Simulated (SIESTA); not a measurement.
The system is HgS.

```xyz
2
Lattice="0.0000 2.9259 2.9259 2.9259 0.0000 2.9259 2.9259 2.9259 0.0000" Properties=species:S:1:pos:R:3 pbc="T T T"
Hg    0.0000    0.0000    0.0000
S     4.3888    4.3888    4.3888
```

Measurements of this composition are mostly on another form, of space group No. 152.

* Program: SIESTA 5.4.2
* Task: relaxation of cell and atoms
* Functional: PBE
* Potentials or basis: PseudoDojo 0.4 standard (PBE files)
* Basis: DZP (energy shift 0.003 Ry; two zetas on semicore shells)
* Grid cutoff: 1200 Ry
* Energy shift: 0.003 Ry
* k mesh: 6 × 6 × 6
* Occupations: fermi-dirac, width 0.05 eV
* Spin: no spin polarisation

At the start: pressure 5.1 GPa; volume 25.05 Å³/atom.

**Question.** Where does the relaxation end?

**Answer.** Over 4 steps the energy falls by 29.3 meV/atom and the volume is 27.01 Å³/atom (+7.8 %); space group F-43m (No. 216, to 0.05 Å).

Step by step:
| step | energy change (eV) | largest force (eV/Å) | pressure (GPa) | volume (Å³) |
| --- | --- | --- | --- | --- |
| 1 | 0.0000 | 0.0000 | 5.14 | 50.09 |
| 2 | -0.0061 | 0.0000 | 4.82 | 50.29 |
| 3 | -0.0578 | 0.0000 | 0.54 | 53.51 |
| 4 | -0.0587 | 0.0000 | 0.03 | 54.02 |

Final structure:
```cif
data_structure
_symmetry_space_group_name_H-M 'P 1'
_symmetry_Int_Tables_number 1
_cell_length_a 4.2433
_cell_length_b 4.2433
_cell_length_c 4.2433
_cell_angle_alpha 60.000
_cell_angle_beta 60.000
_cell_angle_gamma 60.000
_cell_volume 54.02
loop_
_atom_site_label
_atom_site_type_symbol
_atom_site_fract_x
_atom_site_fract_y
_atom_site_fract_z
_atom_site_occupancy
Hg1 Hg 0.00000 0.00000 0.00000 1
S1 S 0.75000 0.75000 0.75000 1
```

Caveat: short orbitals over semicore shells can move pressures by several GPa; the basis of atomic orbitals isn't converged, which shifts pressures, moduli and gaps.

Cost: the PBE cell relaxation behind this (2 atoms in its input) took 1.8 min on one thread of Intel Xeon Platinum 8259CL (Skylake/Cascade Lake). Command: `siesta HgS.fdf > HgS.out 2>&1`. The host was shared with other jobs, which can slow a run.
